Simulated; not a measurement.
This script makes an equation of state with a fit of AgBrO3, space group R3m with the Python package of the program (0.2.0).

Script `eos.py`:
```python
"""Energy against volume for AgBrO3, with a fit."""

import dft as az
import numpy as np
from scipy.optimize import curve_fit

vectors0 = np.array([
    [2.80609, 1.6201, 2.83262],
    [-2.80609, 1.6201, 2.83262],
    [0.0, -3.24019, 2.83262],
])
sites = [
    ("Ag", (0.95935, 0.95935, 0.95935)),
    ("Br", (0.49305, 0.49305, 0.49305)),
    ("O", (0.09718, 0.56759, 0.56759)),
    ("O", (0.56759, 0.56759, 0.09718)),
    ("O", (0.56759, 0.09718, 0.56759)),
]


def make_crystal(cell):
    crystal = az.Crystal(lattice=az.Lattice.of(cell))
    for symbol, position in sites:
        crystal = crystal.atom(symbol, position)
    return crystal

def vinet(v, e0, v0, b0, b1):
    eta = (v / v0) ** (1 / 3)
    return e0 + 2 * b0 * v0 / (b1 - 1) ** 2 * (2 - (5 + 3 * b1 * (eta - 1) - 3 * eta) * np.exp(-1.5 * (b1 - 1) * (eta - 1)))

# scale the volume, keep shape and fractions
volumes, energies = [], []
for scale in np.linspace(0.9, 1.1, 9):
    cell = vectors0 * scale ** (1 / 3)
    calc = (
        make_crystal(cell).calculation()
        .occupations("fixed")
        .functional("lda")
        .pseudopotentials("paw")
        .basis(500)  # cutoff of the orbital basis
        .kpoints(6, 6, 6)  # the mesh must be finer for metals
    )
    rep = calc.run(threads=1, pin="off").report
    volumes.append(abs(np.linalg.det(cell)) / len(sites))
    energies.append(rep["free_energy_ev"] / len(sites))
    print(f"V = {volumes[-1]:8.4f} A^3/atom  F = {energies[-1]:.5f} eV/atom")

guess = (min(energies), volumes[int(np.argmin(energies))], 0.5, 4.5)
(e0, v0, b0, b1), _ = curve_fit(vinet, np.array(volumes), np.array(energies), p0=guess, maxfev=20000)
print(f"Vinet fit: V0 = {v0:.4f} A^3/atom, B0 = {160.21766 * b0:.1f} GPa, B1 = {b1:.2f}")
print("largest residual", round(1000 * float(np.abs(vinet(np.array(volumes), e0, v0, b0, b1) - energies).max()), 3), "meV/atom")
```

Its results, one of them left out:

| V (Å³/atom) | F less the lowest row shown (meV/atom) |
| --- | --- |
| 13.908 | 21.94 |
| 14.294 | 6.75 |
| 14.680 | 0.00 |
| 15.067 | ? |
| 15.453 | 7.29 |
| 15.839 | 19.46 |
| 16.226 | 36.27 |
| 16.612 | 57.06 |
| 16.998 | 81.28 |

What is the missing energy at 15.067 Å³ an atom?

A third-order Birch-Murnaghan fit, E = E0 + (9 V0 B0 / 16) [(t - 1)³ B' + (t - 1)² (6 - 4t)] with t = (V0/V)^(2/3), through the 8 rows shown gives V0 = 14.841 Å³, B0 = 108.6 GPa, B' = 4.75 and E0 = -0.61 meV. At V = 15.067 Å³, t = 0.99001, and the fit interpolates to 0.52 meV. The run gave 0.51 meV, a miss of 0.01 meV.

Reading the output:
- Shape and fractional positions are held along the curve, so the bulk modulus is an upper value where they are free to relax.
- This cell is a computed structure, which may not be the phase found in nature.
- Run time: 25 s on 1 thread of Intel(R) Xeon(R) Platinum 8559C (Emerald Rapids) (shared host), peak memory 0.49 GiB.
